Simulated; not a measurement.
**Calculated with an electronic-structure code: Na$_{2}$HgO$_{2}$, single run**

Run with:

```bash
dft run input.yaml --threads 1 --pin off --max-ram 2560MiB --backend cpu --events-out ev --progress --plain --runs-dir out
```

Input:

```yaml
crystal:
  lattice:
    - [0.0, 3.444732, 0.0]
    - [3.444732, 0.0, 0.0]
    - [1.722366, 1.722366, -6.711828]
  atoms:
    - { symbol: Na, position: [0.325, 0.325, 0.35] }
    - { symbol: Na, position: [0.675, 0.675, 0.65] }
    - { symbol: O, position: [0.148, 0.148, 0.704] }
    - { symbol: O, position: [0.852, 0.852, 0.296] }
    - { symbol: Hg, position: [0.0, 0.0, 0.0] }
  symmetry: { tolerance: 0.0003 }
kpoints:
  mp_grid: { grid: [5, 5, 5], shift: [0.5, 0.5, 0.5] }
magnetization:
  spin_polarized: false
scf:
  occupations: { method: fermi_dirac }
hamiltonian:
  pseudopotentials: { kind: paw }
  xc: r2scan
basis:
  ecutwfc: 500
output:
  forces: true
  stress: true
  eigenvalues: true
```

Origin of the cell: a database entry, scaled a little.

The smearing width isn't typed, so it takes its default of 0.1 eV.

Output (shortened):

```
Warning: crystal.symmetry: narrowed to the stabiliser of the k-point mesh — unitary ops 16 → 8; excluded 8 operations that carry a point of the 5×5×5 mesh (shift [0.5, 0.5, 0.5]) off the mesh […]
Pseudopotentials: kind: paw
Pseudopotential: Na, paw, valence charge 9, recommended cutoff 500 eV (meta_gga), Na.paw
Pseudopotential: O, paw, valence charge 6, recommended cutoff 500 eV (meta_gga), O.paw
Pseudopotential: Hg, paw, valence charge 20, recommended cutoff 500 eV (meta_gga), Hg.paw
Functional definition: r2SCAN
  exchange = r2scan_x(k0 = k0, k1 = k1, a1 = a1)
  correlation = r2scan_c
Crystal: 5 atoms, lattice volume = 79.644 Å³
Basis set: ecut = 500 eV, 1989 PW (Γ), exchange–correlation on 108×108×216 points (64 copies of the dense FFT grid, shifted against one another)
Bands: 30, of which v1, the nominal top of the filled ones, is band 25 counted from 1 (24 counted from 0)
[… 11 lines left out …]
Initial density: superposition of atomic densities (neutral atoms: chi_scale 0, normalization atom), corrected by the library's trained network
Functional: x = r2scan, c = r2scan; τ floored in thin density (d = 2e-4 eV/Å³)
SCF iter   1: F=—  HF=-17942.976011 eV  Δρ=9.24e-3  dr2=5.23e-2  dr2_τ=1.17e-1
SCF iter   2: F=—  HF=-17943.027631 eV  Δρ=4.26e-3  dr2=6.96e-3  dr2_τ=1.78e-3  defer=3
SCF iter   3: F=—  HF=-17943.027517 eV  Δρ=1.27e-3  dr2=1.25e-3  dr2_τ=1.33e-4  defer=3
SCF iter   4: F=—  HF=-17943.027447 eV  Δρ=5.47e-4  dr2=1.61e-4  dr2_τ=3.30e-5  defer=3
SCF iter   5: F=—  HF=-17943.027432 eV  Δρ=1.06e-4  dr2=7.11e-6  dr2_τ=8.55e-7  defer=3
SCF iter   6: F=—  HF=-17943.027432 eV  Δρ=3.05e-5  dr2=6.60e-7  dr2_τ=1.24e-7  defer=3
SCF iter   7: F=-17943.027432 eV  HF=-17943.027432 eV  Δρ=7.28e-6  dr2=3.50e-8  dr2_τ=3.47e-9
SCF 1 converged in 7 iterations: F = -17943.027432 eV  dr2 = 3.50e-8
SCF converged after 7 iterations
Free energy (F): -17943.027432 eV
Harris-Foulkes:  -17943.027432 eV  (|F-HF|=2.35e-8)
Internal energy: -17943.027423 eV  (E = F + TS)
E sigma→0 (E₀):  -17943.027428 eV
Entropy (-TS):   -0.000009 eV (-0.002 meV/atom)
Fermi energy:    6.911409 eV
--- Per-component energies (eV) ---
  E_band       = -960.750601
  E_kinetic    = 1195.662504
  E_local      = -6135.912890  (includes V_loc(G=0)·N_el)
  E_nonlocal   = 400.123084
  E_hartree    = 2392.633824
  E_xc         = -429.206120
  E_vxc        = -613.524879  (∫ρ·V_xc dr)
  E_paw        = -10824.532009  (= ΣΔE_a)
  E_vpaw       = -636.662432  (= ΣTr[D̂ρ^β])
  E_aug_tail   = 0.002298  (compensation charges beyond the density's cutoff)
  E_vtau       = 44.294647  (kinetic-family band-sum trace: ∫τ·v_τ [+ j·A + Jᵃ·Aᵃ] dr)
  E_ewald      = -4541.532769
  E_core_change = -0.265344  (= ΣΔE_core)
  E_smearing   = -0.000009  (= −TS)
  Σ components = -17943.027432   (vs F -17943.027432, Δ=0.00e0)
--- Forces (eV/Å), atoms counted from 1 ---
  atom   1  Na    -0.000000     0.000000    -0.117296
  atom   2  Na    -0.000000     0.000000     0.117296
  atom   3  O      0.000000     0.000000    -0.094733
  atom   4  O      0.000000     0.000000     0.094733
  atom   5  Hg     0.000000     0.000000     0.000000
  max |Σ_I F_I| component: 1.39e-17 eV/Å
--- Stress (GPa, compression-positive) ---
       -1.675073      -0.000010       0.000000
       -0.000010      -1.675073       0.000000
        0.000000       0.000000      -2.778492
  P = ⅓ Tr σ = -2.0429 GPa (-20.429 kbar)
```

Caveats: no spin-orbit coupling, though heavy elements are present; the k mesh keeps only part of the crystal's symmetry.

The run took 4.8 s on 1 thread of Intel(R) Xeon(R) 6975P-C (Granite Rapids) (shared host), peak memory 0.7 GiB, from the program's own first density.
